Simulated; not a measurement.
Ca:

```
Ca
1.0
    -2.24000    2.24000    2.24000
     2.24000   -2.24000    2.24000
     2.24000    2.24000   -2.24000
Ca
1
Direct
  0.00000 0.00000 0.00000
```

This isn't the form of Ca at room conditions, which is fcc.

| Property | Result |
| --- | --- |
| Program | unnamed code |
| Task | relaxation of cell and atoms |
| Functional | LDA |
| Potentials or basis | built-in PAW |
| Cutoff | 420 eV (not typed: the program's choice for these potentials) |
| k mesh | 8 × 8 × 8 |
| Occupations | fermi-dirac, width 0.05 eV |
| Spin | no spin polarisation |

At the start: volume 44.96 Å³/atom.

Task: How do energy, volume and symmetry change on relaxing?

Result: It ends after 6 steps and the volume is 37.53 Å³/atom (-16.5 %); space group Im-3m (No. 229, to 0.05 Å).

Step by step:
```tsv
step	energy change (eV)	largest force (eV/Å)	volume (Å³)
1	0.0000	0.0000	44.96
2	-0.0372	0.0000	42.17
3	-0.0638	0.0000	36.55
4	-0.0653	0.0000	37.69
5	-0.0653	0.0000	37.53
6	-0.0653	0.0000	37.53
```

Final structure:
```cif
data_structure
_symmetry_space_group_name_H-M 'P 1'
_symmetry_Int_Tables_number 1
_cell_length_a 3.6530
_cell_length_b 3.6530
_cell_length_c 3.6530
_cell_angle_alpha 109.471
_cell_angle_beta 109.471
_cell_angle_gamma 109.471
_cell_volume 37.53
loop_
_atom_site_label
_atom_site_type_symbol
_atom_site_fract_x
_atom_site_fract_y
_atom_site_fract_z
_atom_site_occupancy
Ca1 Ca 0.00000 0.00000 0.00000 1
```

Caveat: the volume moved by over 15 %; the plane-wave basis is chosen anew once the cell has moved, so the energies of steps on either side of that aren't comparable; the PAW data sets come from PBE, with cores solved anew for the run's functional, which leaves a small shift of forces and pressure.

Time and hardware: the LDA cell relaxation behind this took 2.1 s on 2 threads of Arm Neoverse V2, with a peak memory of 0.27 GiB. Launch command: `dft run input.yaml --threads 2 --pin off --max-ram 5632MiB --backend cpu --events-out ev --progress --plain --runs-dir out`. The host was shared with other jobs. The program was a development build.
